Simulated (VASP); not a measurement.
# PbO₂: how does this run end? (energy difference of two geometries)

PbO₂, P4_2/mnm (no. 136), 6 atoms in the cell. PBE, energy difference of two geometries; PAW potentials Pb_d, O (PBE set).

INCAR:
```
  GGA = PE
  ISMEAR = 0
  SIGMA = 0.03
  LWAVE = F
  LCHARG = F
  ISIF = 2
  PREC = Accurate
  LASPH = T
  LREAL = F
  ALGO = Normal
  EDIFF = 1E-6
  NELM = 71
  GGA_COMPAT = F
  ENCUT = 520
  EFERMI = MIDGAP
  KPAR = 8
  IMIX = 1
  AMIX = 1.5
  BMIX = 1E-4
```

KPOINTS:
```
Automatic mesh
0
Gamma
  5 5 7
  0 0 0
```

POSCAR:
```
PbO2
1.0
    4.9949598700      0.0000000000      0.0000000000
    0.0000000000      4.9949598700      0.0000000000
    0.0000000000      0.0000000000      3.4090009600
Pb O
2 4
Direct
    0.5000000000      0.5000000000      0.5000000000
    0.0000000000      0.0000000000      0.0000000000
    0.6925710400      0.6925710400      0.0000000000
    0.8074289600      0.1925710400      0.5000000000
    0.1925710400      0.8074289600      0.5000000000
    0.3074289600      0.3074289600      0.0000000000
```

Commands:
```
cat potpaw_PBE.64/Pb_d/POTCAR potpaw_PBE.64/O/POTCAR > POTCAR
mpirun -np 8 vasp_std > vasp.out
```

## Answer

The electronic loop stops at its limit of 71 steps (NELM) without converging; the working input needs 15.

Cause: mixing far too strong.

Changes that mend it:
```
- IMIX = 1
- AMIX = 1.5
- BMIX = 0.0001
```

The faulty run was also given a lower NELM, to keep it short.

Run times: 3 timed runs behind this (inputs of 6 atoms; 1 unconverged or failed) lasted 82 s to 34 min of wall time each, on 8 MPI ranks of Intel Xeon Platinum 8375C (Ice Lake). For example: PBE relaxation, 34 min. The hosts were shared with other jobs, which can slow a run.
